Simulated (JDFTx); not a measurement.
A run of JDFTx 1.7.0 (patched build):

The input PrP.in:

```
lattice \
    0.0000000000     5.5557948064     5.5557948064 \
    5.5557948064     0.0000000000     5.5557948064 \
    5.5557948064     5.5557948064     0.0000000000
coords-type Lattice
ion Pr     0.5000000000     0.5000000000     0.5000000000 1
ion P      0.0000000000     0.0000000000     0.0000000000 1

ion-species pseudo/Pr.upf
ion-species pseudo/P.upf
elec-cutoff 25 200
elec-ex-corr gga-PBE
kpoint-folding 8 8 8
elec-smearing Fermi 0.0018374661
elec-n-bands 14
electronic-SCF nIterations 100 energyDiffThreshold 1e-09
electronic-minimize nIterations 30 energyDiffThreshold 1e-7
converge-empty-states yes
forces-output-coords Cartesian

dump-name run.$VAR
dump End Ecomponents EigStats BandEigs Kpoints Forces Stress ElecDensity Dtot KEdensity
```

Potentials or basis: PseudoDojo-SR-PBE-0.4 3+ lanthanide files (Pr) + PseudoDojo-SR-PBE-0.5-standard (P) with smoothed tails.

Command:

```console
$ jdftx -c 1 -i PrP.in -o PrP.out
```

Hardware: 1 thread of Arm Neoverse N1 (shared host).

Q: How long does it take, and how much memory?

A: Wall time 75 s on 1 thread of Arm Neoverse N1, on a shared host, peak memory 0.1 GiB. Counts: scf iterations 12, bands 14, k points 29, plane waves 2047.
